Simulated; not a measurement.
Equation of state of ZnNi

```
CELL_PARAMETERS angstrom
2.75418 0.00000 0.00000
0.00000 2.75418 0.00000
0.00000 0.00000 3.21400
ATOMIC_POSITIONS crystal
Zn 0.50000 0.50000 0.50000
Ni 0.00000 0.00000 0.00000
```

The cell is COD entry 1538139, as deposited and not checked against the literature; nothing was relaxed. It is an old determination, and later ones may differ.

Levels of theory: DFT, PBE, all-electron LAPW, scalar-relativistic; DFT, PBE, PAW with the program's default frozen-core files, scalar-relativistic.

For LAPW: a Γ-centred 15×15×13 k mesh, Fermi–Dirac smearing of 0.05 eV, basis error target 0.25 meV/atom, spin-polarised from start moments Ni2 1.5 μB (the moments died away, and the run ended non-magnetic). PAW takes a cutoff of 420 eV at this cell. The runs share mesh, smearing and spin set-up. Plane-wave (PAW) pressures include the program's estimate of the Pulay term.

The cell above is scaled evenly, with fractional coordinates and shape held.

```csv
V/V(cell),V (Å³/atom),"P, LAPW (GPa)","P, PAW (GPa)","free energy over the lowest listed, PAW (meV/atom)"
0.9500,11.580,6.84,6.84,9.7
0.9750,11.885,2.44,2.44,0.9
1.0000,12.190,-1.36,-1.36,0.0
1.0250,12.495,-4.63,-4.64,5.8
1.0500,12.799,?,?,?
```

Problem. Fill in the row V/V(cell) = 1.0500.

Solution. P, LAPW (GPa) = -7.45, P, PAW (GPa) = -7.46, free energy over the lowest listed, PAW (meV/atom) = 17.3.

Problem. What do Birch–Murnaghan fits to the pressures give?

Solution. LAPW: V0 = 12.08 Å³/atom, B0 = 148 GPa, B0′ = 4.9; PAW: V0 = 12.08 Å³/atom, B0 = 148 GPa, B0′ = 4.9.

PAW's V0 lies 0.00 % from the all-electron value and its B0 0.0 %. With shape and internal coordinates held, B0 is an upper bound to the relaxed modulus.

Run times: 10 timed runs behind this (inputs of 2 atoms) took 22 s to 3.1 min of wall time each (median 1.7 min), on one thread of Arm Neoverse V1. Launch command: `dft run input.yaml --threads 1 --pin off --max-ram 3072MiB --backend cpu --events-out ev --progress --plain --runs-dir out`. The hosts were shared, so the times are rough. The program was a development build.
